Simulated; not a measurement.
## CdS with Na replacing Cd: field gradients at two levels of theory

Cell: a supercell of CdS (zinc blende type, F-43m) built from a COD entry, with the ions relaxed around the defect (PBE).

```cif
data_NaCd26S27
_symmetry_space_group_name_H-M 'F-43m'
_symmetry_Int_Tables_number 216
_cell_length_a 17.4990
_cell_length_b 17.4990
_cell_length_c 17.4990
_cell_angle_alpha 90.000
_cell_angle_beta 90.000
_cell_angle_gamma 90.000
loop_
_atom_site_label
_atom_site_type_symbol
_atom_site_symmetry_multiplicity
_atom_site_Wyckoff_symbol
_atom_site_fract_x
_atom_site_fract_y
_atom_site_fract_z
Na Na 4 a 0.0000 0.0000 0.0000
Cd2 Cd 48 h 0.1660 0.9986 0.1660
Cd5 Cd 16 e 0.3330 0.8330 0.1670
Cd9 Cd 16 e 0.6666 0.6666 0.3334
Cd15 Cd 24 f 0.5000 0.6674 0.5000
S28 S 16 e 0.0854 0.9146 0.0854
S29 S 24 g 0.2500 0.9169 0.2500
S33 S 48 h 0.5836 0.7502 0.4164
S41 S 16 e 0.4167 0.5833 0.4167
S54 S 4 c 0.7500 0.2500 0.7500
```

One atom of each set is listed; the run and its k-mesh use a cell of 54 atoms with edges of 12.37, 12.37, 12.37 Å.

First run. Level of theory: DFT, PBE, plane waves and PAW, scalar-relativistic, 420 eV cutoff, Γ-centred 2×2×2 k-points, Fermi–Dirac smearing 0.01 eV, cell charge -1.

```
site  V_zz (10²¹ V/m²)     η
  Na              0.00     –
 Cd2             -3.19  0.49
 Cd5              0.74  0.00
 Cd9              0.47  0.00
Cd15             -0.58  0.82
 S28             -8.49  0.00
 S29             -0.94  0.31
 S33              0.41  0.74
 S41             -0.13  0.00
```

Second run. The same atoms and settings, except that the functional is r2SCAN and the cutoff is 500 eV.

(1) Given the first result, estimate the second.

Results:

(1) 

```csv
site,V_zz,η,change of V_zz
Na,0.00,–,0.00
Cd2,-3.42,0.47,-0.23
Cd5,0.79,0.00,+0.05
Cd9,0.50,0.00,+0.03
Cd15,-0.64,0.82,-0.06
S28,-7.99,0.00,+0.50
S29,-0.93,0.29,+0.01
S33,0.40,0.62,-0.01
S41,-0.12,0.00,+0.01
```

The largest change of V_zz is on S28, from -8.49 to -7.99. In per cent, |V_zz| changes by +7 to +10 on Cd, -6 to -1 on S (all sites that start above 0.5). Other sites without a gradient aren't listed.

The defect repeats with the cell of 54 atoms, so it feels its images: sites between two images don't show the values beside a lone defect, and zeros or small values of η there can come from the images' arrangement. The relaxation keeps the site symmetry -43m of the start, so the impurity can't leave its site; a start off the site could end lower. A uniform background compensates the cell's charge.
For the first run: Without spin–orbit coupling (the program notes it for Cd) the gradients can shift by some per cent, and by up to a factor of two, as the program warns.
For the second run: Without spin–orbit coupling (the program notes it for Cd) the gradients can shift by some per cent, and by up to a factor of two, as the program warns.

Timing: of two timed runs behind this (inputs of 54 atoms), the shorter took 57 s of wall time and the longer 1.8 min, on 4 threads of Arm Neoverse V2 or Intel Xeon 6975P-C (Granite Rapids). Launch command: `dft run input.yaml --threads 4 --pin off --max-ram 8192MiB --backend cpu --events-out ev --progress --plain --runs-dir out`. The hosts were shared with other jobs. The program was a development build.
